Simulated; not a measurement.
# Calculated 17O NMR of the central transition for NaP2H5O6

Cell: a Materials Project structure (computed, not necessarily an observed phase).

```cif
data_NaP2H5O6
_symmetry_space_group_name_H-M 'Cc'
_symmetry_Int_Tables_number 9
_cell_length_a 10.4663
_cell_length_b 5.9664
_cell_length_c 9.8889
_cell_angle_alpha 90.000
_cell_angle_beta 90.845
_cell_angle_gamma 90.000
loop_
_atom_site_label
_atom_site_type_symbol
_atom_site_symmetry_multiplicity
_atom_site_Wyckoff_symbol
_atom_site_fract_x
_atom_site_fract_y
_atom_site_fract_z
Na Na 4 a 0.5025 0.4824 0.4902
H3 H 4 a 0.6659 0.0022 0.9559
H5 H 4 a 0.3315 0.9973 0.0407
H7 H 4 a 0.8237 0.8453 0.2316
H8 H 4 a 0.6632 0.3127 0.2299
H11 H 4 a 0.4833 0.1573 0.7759
P13 P 4 a 0.6626 0.9941 0.0971
P15 P 4 a 0.3266 0.9945 0.8990
O17 O 4 a 0.8037 0.9349 0.1390
O18 O 4 a 0.6312 0.2432 0.1360
O19 O 4 a 0.5638 0.8273 0.1434
O23 O 4 a 0.1948 0.0767 0.8541
O24 O 4 a 0.3640 0.7600 0.8520
O25 O 4 a 0.4352 0.1730 0.8652
```

One atom of each set is listed; the run and its k-mesh use a cell of 28 atoms with edges of 6.02, 6.02, 9.89 Å.

Level of theory: DFT, PBE, plane waves and PAW, scalar-relativistic, 420 eV cutoff, Γ-centred 4×4×2 k-points, Fermi–Dirac smearing 0.02 eV.

17O has I = 5/2 and Q = -25.58 mb (Pyykkö 2018); at 7.05 T its Larmor frequency is ν₀ = 40.7 MHz. Only the quadrupole interaction is simulated: positions count from each site's isotropic chemical shift, and J coupling is left out, as are shift anisotropy and dipolar coupling, which fast spinning averages.

(1) Simulate the second-order pattern (fast magic-angle spinning, Gaussian broadening 0.5 kHz) of site O19 (1 P at 1.51 Å; also 1 H at 1.57 Å, 1 Na at 2.47 Å).

## Answers

(1) The calculation gives C_Q = -4.90 MHz and η = 0.37, so ν_Q = 0.735 MHz and the centre of gravity lies at -90.9 ppm (-3.70 kHz).

| offset (kHz) | height |
| --- | --- |
| -9.428 | 0 |
| -9.020 | 5 |
| -8.611 | 9 |
| -8.202 | 9 |
| -7.793 | 10 |
| -7.385 | 10 |
| -6.976 | 14 |
| -6.567 | 30 |
| -6.158 | 42 |
| -5.750 | 50 |
| -5.341 | 74 |
| -4.932 | 96 |
| -4.523 | 79 |
| -4.115 | 70 |
| -3.706 | 69 |
| -3.297 | 72 |
| -2.888 | 81 |
| -2.480 | 100 |
| -2.071 | 89 |
| -1.662 | 70 |
| -1.253 | 60 |
| -0.845 | 50 |
| -0.436 | 21 |
| -0.027 | 1 |

At O19 V_zz points along its bond to P (within 5°).

The run behind this (28 atoms in its input) took 57 s of wall time on one thread of Arm Neoverse V1. Command: `dft run input.yaml --threads 1 --pin off --max-ram 2560MiB --backend cpu --events-out ev --progress --plain --runs-dir out`. The host was shared, and the program was a development build.
